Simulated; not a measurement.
KCuO$_{2}$: reading a single point

```
Cu K O
1.0
     2.19723    5.87553    0.00000
     2.19723   -5.87553    0.00000
     0.00000    0.00000   -5.44111
Cu K O
2 2 4
Direct
  0.00590 0.99410 0.75000
  0.99410 0.00590 0.25000
  0.30050 0.69950 0.75000
  0.69950 0.30050 0.25000
  0.10490 0.89510 0.00000
  0.89510 0.10490 0.50000
  0.89510 0.10490 0.00000
  0.10490 0.89510 0.50000
```

Single point with r2SCAN, collinear spin. Cutoff 500 eV, PAW datasets, 5×5×4 Γ-centred k mesh, methfessel-paxton filling (width 0.0185 eV).

The state carries no moments; the state need not be the lowest.

(1) Where is the largest force?

(2) What does the stress say?

(3) What is the formation energy?

(4) What is the band gap?

(5) Give the Bader charges.

Origin: a database entry at a rescaled volume. Caveats: the input typed no starting moments; atoms or cell far from equilibrium.

## Answers

(1) The largest is on Cu1 (and as large on other atoms): 1.73 eV/Å, components (0.00, -1.73, 0.00). It makes 131° with the line to a nearest neighbour, O5 at 1.79 Å.

(2) The pressure is -1.8 GPa (compression positive), so with the atoms held at these fractions the cell would first shrink; the forces are large, so a full relaxation may end otherwise. The principal stresses -2.5, -2.4, -0.5 GPa differ, so its shape would change too.

(3) -1.14 eV an atom against the elements' usual phases (free molecules for gases, crystals otherwise, with no correction for O₂ or N₂), so it is bound against them; other compounds may still compete. Relaxing would lower it.

(4) The gap is 1.17 eV, indirect or between spins (the least direct gap found is 1.55 eV).

(5) Bader charges in e: K +0.86, Cu +1.22, O -1.04. In the mean Cu gives up most and O takes most.

The run behind this (8 atoms in its input) took 91 s of wall time on one thread (processor not recorded). The program was a development build.
